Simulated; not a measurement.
# SrAlSi as a strained film

All numbers below come from an electronic-structure code, DFT PBEsol, scalar-relativistic, plane waves, PAW. (420 eV cutoff, 12×12×10 k-mesh, Gaussian smearing of 0.10 eV, no spin polarisation)

The relaxed crystal:

```
Sr Al Si
1.0
     4.24182    0.00000    0.00000
    -2.12091    3.67353    0.00000
     0.00000    0.00000    4.63591
Sr Al Si
1 1 1
Cartesian
  0.0000 0.0000 0.0000
  2.1209 1.2245 2.3180
  0.0000 2.4490 2.3180
```

The a-b plane is strained alike in both directions, as on a substrate, while c and the atoms relax within the symmetry that the strain leaves. Stress is positive in compression; energies are free energies at the smearing used, per atom. In a metal the modulus and the response of c depend on the k mesh and the smearing, and in simple metals such as Al they can be off by tens of per cent.

```
strain (%) c (Å)  σ in plane (GPa)  ΔE (meV/atom)
      -3.0  4.7278              6.01          25.80
      -2.0  4.6968              3.83          11.20
      -1.0  4.6666              1.84           2.77
      +0.0  4.6359              0.04           0.00
      +1.0  4.6081             -1.62           2.42
      +2.0  4.5803             -3.13           9.63
      +3.0  4.5525             -4.51          21.27
```

**Question.** Get the biaxial modulus twice, from the stresses and from the energies of the innermost pair.

**Answer.** From stress: M = −Δσ/Δε = (1.84 − (-1.62)) / 0.020 = 173 GPa. Two in-plane directions each store σε/2, so the energy density is Mε²: M = (mean ΔE)/(V ε²) = 2.59 meV / (24.080 Å³ × 0.010²) × 0.16022 GPa Å³/meV = 173 GPa. The two agree.

**Question.** How well does Mε², with M from the stresses, predict the outermost points?

**Answer.** 23.4 meV predicted against 25.8 computed at -3.0 %; 23.4 meV predicted against 21.3 computed at +3.0 %. Compression costs more than stretching, the usual sign of bonds that stiffen as they shorten.

**Question.** How does c respond, and up to what thickness can a film with 1 % or 2 % misfit stay coherent on a thick substrate?

**Answer.** c answers with ε_c = −0.63 ε. In an isotropic solid that ratio is 2ν/(1 − ν), so ν = r/(2 + r) = 0.24. A film of thickness h stores Mε²h per area, 17.3 mJ/m² per nm at 1 %. The Matthews–Blakeslee balance for pure edge misfit dislocations, h = b/(8πf(1 + ν)) × (ln(h/b) + 1), with b taken as the in-plane vector a = 4.24 Å, solved by iteration, gives 4.6 nm at f = 1 % and 1.6 nm at 2 %. This is an isotropic estimate in which the moduli cancel; the real Burgers vector, glide system, anisotropy and slow kinetics can shift it by a factor of a few, mostly upward.

Wall time of the runs with 3 atoms in the input, where recorded: PBEsol single point, 9.7 s; PBEsol cell relaxation (6 runs), 49 to 68 s each. They ran on one thread (processor not recorded). The times give a sense of scale, and aren't a controlled comparison. The program was a development build.
